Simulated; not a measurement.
**Perturbing SiO2**

Base: a COD entry, ions relaxed with PBE at fixed cell.

```xyz
24
Lattice="7.1600 0.0000 0.0000 0.0000 7.1600 0.0000 0.0000 0.0000 7.1600" Properties=species:S:1:pos:R:3 pbc="T T T"
Si    2.0099    2.0099    2.0099
Si    1.5701    5.1501    5.5899
Si    5.5899    1.5701    5.1501
Si    5.1501    5.5899    1.5701
Si    7.3074    7.3074    7.3074
Si    3.4326   -0.1474    3.7274
Si    3.7274    3.4326   -0.1474
Si   -0.1474    3.7274    3.4326
O     1.0779    1.0779    1.0779
O     2.5021    6.0821    4.6579
O     4.6579    2.5021    6.0821
O     6.0821    4.6579    2.5021
O     4.5811    4.7369    0.3110
O     6.1589    2.4231    3.8910
O     1.0011    6.0031    6.8490
O     2.5789    1.1569    3.2690
O     0.3110    4.5811    4.7369
O     3.8910    6.1589    2.4231
O     6.8490    1.0011    6.0031
O     3.2690    2.5789    1.1569
O     4.7369    0.3110    4.5811
O     2.4231    3.8910    6.1589
O     6.0031    6.8490    1.0011
O     1.1569    3.2690    2.5789
```

Atom numbers follow the list; atoms alike are taken as one site, whose name carries the number of the first.

The numbers come from a DFT calculation (PBE, plane waves and PAW, scalar-relativistic, 420 eV cutoff, Γ-centred 4×4×4 k-points, Fermi–Dirac smearing 0.02 eV).

Task: Variant: z stretched by 2 %, ions relaxed. What happens to the gradients (10²¹ V/m²)?

Result: 

```tsv
site	atoms	V_zz base	η base	V_zz variant	η variant
Si1	1, 2, 3, 4	0.40	0.00	0.39	0.53
Si5	5, 6, 7, 8	-0.15	0.00	-0.22	0.85
O9	9, 10, 11, 12	10.60	0.00	10.65	0.01
O13	13, 14, 15, 16	9.68	0.18	9.97	0.11
O17	17, 18, 19, 20	9.68	0.18	9.85	0.17
O21	21, 22, 23, 24	9.68	0.18	9.81	0.19
```

The largest change of V_zz along a kept axis is on O13, from 9.68 to 9.97. The whole tensor moves most on O21, by 0.77 along its most changed direction. In per cent, |V_zz| changes by 0 to +3 on O (all sites that start above 0.5). Where |V_zz| stays above 0.1 and the axes keep their order, η moves most on Si1, from 0.00 to 0.53. On Si5 the largest principal value lies along another axis in the second run, so the two V_zz can't be compared directly. The number of symmetry-distinct sites goes from 4 to 6.

The database positions were far from equilibrium, so the relaxed structure may not be the compound's real one.

Of two timed runs behind this (inputs of 24 atoms), the shorter took 33 s of wall time and the longer 44 s, on 4 threads of Intel Xeon 6975P-C (Granite Rapids). Launch command: `dft run input.yaml --threads 4 --pin off --max-ram 8192MiB --backend cpu --events-out ev --progress --plain --runs-dir out`. The hosts were shared with other jobs. The program was a development build.
